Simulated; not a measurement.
Sc₂S₃O₁₂: field gradients at two levels of theory

Cell: a structure deposited in the COD, ions relaxed with PBE at fixed cell.

```cif
data_Sc2S3O12
_symmetry_space_group_name_H-M 'R-3c:H'
_symmetry_Int_Tables_number 167
_cell_length_a 8.7071
_cell_length_b 8.7071
_cell_length_c 22.4700
_cell_angle_alpha 90.000
_cell_angle_beta 90.000
_cell_angle_gamma 120.000
loop_
_atom_site_label
_atom_site_type_symbol
_atom_site_symmetry_multiplicity
_atom_site_Wyckoff_symbol
_atom_site_fract_x
_atom_site_fract_y
_atom_site_fract_z
Sc Sc 12 c 0.0000 0.0000 0.6424
S S 18 e 0.0441 0.6667 0.9167
O11 O 36 f 0.8665 0.5067 0.9201
O23 O 36 f 0.7987 0.9841 0.1958
```

One atom of each set is listed; the run and its k-mesh use a cell of 34 atoms with edges of 9.02, 9.02, 9.02 Å.

First run. Computed with an electronic-structure code: DFT, PBE, plane waves and PAW, scalar-relativistic, 420 eV cutoff, Γ-centred 4×4×4 k-points, Fermi–Dirac smearing 0.02 eV.

| site | V_zz (10²¹ V/m²) | η |
| --- | --- | --- |
| Sc | -0.35 | 0.00 |
| S | 1.06 | 0.33 |
| O11 | 13.71 | 0.05 |
| O23 | 14.03 | 0.04 |

Second run. The same atoms and settings, except that the functional is r2SCAN and the cutoff is 500 eV.

Q: Given the first result, estimate the second.

A: 

```tsv
site	V_zz	η	change of V_zz
Sc	-0.38	0.00	-0.03
S	1.03	0.38	-0.03
O11	14.15	0.05	+0.44
O23	14.43	0.04	+0.40
```

The largest change of V_zz is on O11, from 13.71 to 14.15. In per cent, |V_zz| changes by -2 on S, +3 on O (all sites that start above 0.5).

For the second run: The largest force is 0.7 eV/Å, so the atoms aren't at the calculated equilibrium and relaxing them would move these values.

Time and hardware: of two timed runs behind this (inputs of 34 atoms), the shorter needed 2.9 min of wall time and the longer 6.5 min, on one thread of Intel Xeon Platinum 8488C (Sapphire Rapids). Launch command: `dft run input.yaml --threads 1 --pin off --max-ram 3072MiB --backend cpu --events-out ev --progress --plain --runs-dir out`. The hosts were shared with other jobs. The program was a development build.
